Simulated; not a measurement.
Input and command of a calculation (plane waves; scalar-relativistic PAW potentials unless the input names others):

```yaml
crystal:
  lattice:
    - [2.4749531537, 1.4289265839, 4.434949116]
    - [-2.4748909245, 1.4289314899, 4.4349128105]
    - [3.53634e-05, -2.8577718861, 4.4349031961]
  atoms:
    - { symbol: Ga, position: [0.3557648702, 0.3557606306, 0.3557570177] }
    - { symbol: Ga, position: [0.1442346569, 0.1442356805, 0.1442371195] }
    - { symbol: Ga, position: [0.6442324449, 0.6442355366, 0.6442381625] }
    - { symbol: Ga, position: [0.8557643263, 0.8557593603, 0.8557586677] }
    - { symbol: O, position: [0.5528001021, 0.9472110246, 0.2499990181] }
    - { symbol: O, position: [0.2500000166, 0.5527862594, 0.9472175323] }
    - { symbol: O, position: [0.9472028021, 0.2499984553, 0.5527953531] }
    - { symbol: O, position: [0.4472025927, 0.0527932736, 0.7499986753] }
    - { symbol: O, position: [0.7499981579, 0.4472188126, 0.0527877769] }
    - { symbol: O, position: [0.0528000301, 0.7500009664, 0.4472106769] }
basis:
  ecutwfc: 420
kpoints:
  mp_grid: { grid: [6, 5, 7] }
hamiltonian:
  xc: lda
scf:
  occupations: { method: gaussian, width: 0.05 }
  max_iter: 80
output:
  forces: true
  eigenvalues: true
  stress: true
```

```bash
dft run input.yaml --threads 2 --pin off --max-ram 5120MiB --backend cpu --events-out ev --progress --plain --runs-dir out
```

Abridged log:
```
Warning: the atoms were moved onto the symmetric positions of the space group found under crystal.symmetry.tolerance 1.0e-5 (fractional; ...
Warning: 8 symmetry operations that the atoms keep within the bar at which the run's group was sought (crystal.symmetry.tolerance 1.0e-5, or twice it) were not taken beside the 4 unitary ones that the detection took (of a slab, those that keep its plane). ...
Warning: crystal.symmetry: narrowed to the stabiliser of the k-point mesh — unitary ops 4 → 2; excluded 2 operations that carry a point of the 6×5×7 mesh (shift [0, 0, 0]) off the mesh (the run samples exactly the mesh kpoints.mp_grid names, as under crystal.symmetry.detect: false, and its converged state has the mesh's symmetry, not the crystal's; ε∞, the Born charges and the force constants of a linear response (`dielectric:` by the response, `phonons.method: dfpt`) are averaged over those of the crystal's operations that the state keeps within a tolerance, where `mesh_tensors`, `unaveraged_ ...
Basis set: ecut = 420 eV, 1839 PW (Γ)
Bands: 54, of which v1, the nominal top of the filled ones, is band 44 counted from 1 (43 counted from 0)
Symmetry: 2 space group operations
k-points: 106 of 210
SCF iter   1: F=—  HF=-18163.987927 eV  |F-HF|=—  |Δ(HF+E_count)|=         —  Δρ=2.00e-2  dr2=3.01e-1  ethr=1.77e-3  ⟨swp⟩=6.1  Hψ=21212  notcnv=0  defer=45
SCF iter   2: F=—  HF=-18163.898601 eV  |F-HF|=—  |Δ(HF+E_count)|=   8.93e-2  Δρ=4.39e-3  dr2=7.97e-3  ethr=3.42e-4  ⟨swp⟩=2.0  Hψ=8546  notcnv=0  defer=447
SCF iter   3: F=—  HF=-18163.896569 eV  |F-HF|=—  |Δ(HF+E_count)|=   2.03e-3  Δρ=2.05e-3  dr2=1.92e-3  ethr=9.06e-6  ⟨swp⟩=2.5  Hψ=8447  notcnv=0  defer=235
automatic band count: iteration 3 solves 52 bands in place of 54: the levels show a gap, and the empty bands left out lie too high to hold charge; the band table lists the bands solved (type scf.n_extra_bands for more)
SCF iter   4: F=—  HF=-18163.896121 eV  |F-HF|=—  |Δ(HF+E_count)|=   4.48e-4  Δρ=5.32e-4  dr2=1.18e-4  ethr=2.18e-6  ⟨swp⟩=2.0  Hψ=8767  notcnv=0  defer=235
SCF iter   5: F=—  HF=-18163.895950 eV  |F-HF|=—  |Δ(HF+E_count)|=   1.71e-4  Δρ=1.17e-4  dr2=7.60e-6  ethr=1.34e-7  ⟨swp⟩=2.0  Hψ=9689  notcnv=0  defer=235
SCF iter   6: F=—  HF=-18163.895953 eV  |F-HF|=—  |Δ(HF+E_count)|=   3.32e-6  Δρ=2.05e-5  dr2=2.66e-7  ethr=8.64e-9  ⟨swp⟩=2.2  Hψ=9957  notcnv=0  defer=235
SCF iter   7: F=-18163.895953 eV  HF=-18163.895953 eV  |F-HF|=3.70e-9  |Δ(HF+E_count)|=   7.57e-8  Δρ=3.75e-6  dr2=1.78e-8  ethr=1.14e-10  ⟨swp⟩=8.8  Hψ=22093  notcnv=0
SCF 1 converged in 7 iterations: F = -18163.895953 eV  dr2 = 1.78e-8
SCF converged after 7 iterations
Free energy (F): -18163.895953 eV
Harris-Foulkes:  -18163.895953 eV  (|F-HF|=3.70e-9)
Internal energy: -18163.895953 eV  (E = F + TS)
E sigma→0 (E₀):  -18163.895953 eV
Fermi energy:    10.743023 eV
--- Forces (eV/Å), atoms counted from 1 ---
  atom   1  Ga    -0.00006822     0.00005231     0.00016807
  atom   2  Ga    -0.00000180     0.00011265    -0.00025682
  atom   3  Ga     0.00006822    -0.00005231    -0.00016807
  atom   4  Ga     0.00000180    -0.00011265     0.00025682
  atom   5  O     -0.00024992    -0.00006251    -0.00022058
  atom   6  O     -0.00010381     0.00015680    -0.00004369
  atom   7  O      0.00012058     0.00025261     0.00024090
  atom   8  O      0.00024992     0.00006251     0.00022058
  atom   9  O      0.00010381    -0.00015680     0.00004369
  atom  10  O     -0.00012058    -0.00025261    -0.00024090
--- Stress (GPa, compression-positive) ---
        0.016397      -0.000379      -0.000959
       -0.000379       0.016313      -0.000706
       -0.000959      -0.000706       0.030097
  P = ⅓ Tr σ = 0.0209 GPa (0.209 kbar)
```

One setting here is unusual or wrong in general: a mesh that breaks the symmetry (kpoints.mp_grid.grid: [6, 6, 6] → [6, 5, 7]). For this cell it did little harm to the result: the run converged in 7 SCF iterations with an energy at zero smearing within 0.01 meV/atom of the reference's, pressure 0.02 GPa, largest force 0.000 eV/Å, gap on the mesh 3.04 eV. The program drops the symmetry operations that the mesh breaks, which leaves more k-points to solve, 106 here. A reference run on usual settings, whose relaxation ended at this geometry, converged, and the end of its own relaxation has pressure 0.02 GPa, largest force 0.001 eV/Å, gap on the mesh 3.04 eV.

The run took 9.4 s on 2 threads of Intel(R) Xeon(R) Platinum 8488C (Sapphire Rapids) (shared host), peak memory 0.68 GiB.